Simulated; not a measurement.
Crystal: Mg3Sb2.

```
Sb Mg
1.0
     4.58200    0.00000    0.00000
    -2.29100    3.96813    0.00000
     0.00000    0.00000    7.24400
Sb Mg
2 3
Direct
  0.66667 0.33333 0.76500
  0.33333 0.66667 0.23500
  0.00000 0.00000 0.00000
  0.66667 0.33333 0.37000
  0.33333 0.66667 0.63000
```

- Program: an electronic-structure code
- Task: relaxation of cell and atoms
- Functional: PBE
- Potentials or basis: built-in PAW earlier set
- Cutoff: 760 eV
- Density cutoff: 3040 eV
- k mesh: 7 × 7 × 4
- Occupations: fermi-dirac, width 0.05 eV
- Spin: no spin polarisation

At the start: volume 26.34 Å³/atom.

Question: Where does the relaxation end?

Answer: It ends after 5 steps and the volume is 26.58 Å³/atom (+0.9 %); space group P-3m1 (No. 164, to 0.05 Å).

Step by step:
```tsv
step	energy change (eV)	largest force (eV/Å)	volume (Å³)
1	0.0000	0.4795	131.71
2	-0.0115	0.3658	133.57
3	-0.0372	0.0288	133.12
4	-0.0374	0.0054	132.91
5	-0.0374	0.0054	132.91
```

Final structure:
```
CELL_PARAMETERS angstrom
4.59524 0.00000 0.00000
-2.29762 3.97960 0.00000
0.00000 0.00000 7.26799
ATOMIC_POSITIONS crystal
Sb 0.66667 0.33333 0.77452
Sb 0.33333 0.66667 0.22548
Mg 0.00000 0.00000 0.00000
Mg 0.66667 0.33333 0.36795
Mg 0.33333 0.66667 0.63205
```

Caveat: the plane-wave basis is chosen anew once the cell has moved, so the energies of steps on either side of that aren't comparable.

Cost: the PBE cell relaxation behind this (5 atoms in its input) took 53 s of wall time on 2 threads of Arm Neoverse V1, with a peak memory of 0.72 GiB. Command: `dft run input.yaml --threads 2 --pin off --max-ram 5632MiB --backend cpu --events-out ev --progress --plain --runs-dir out`. The host was shared, so the time is rough. The program was a development build.
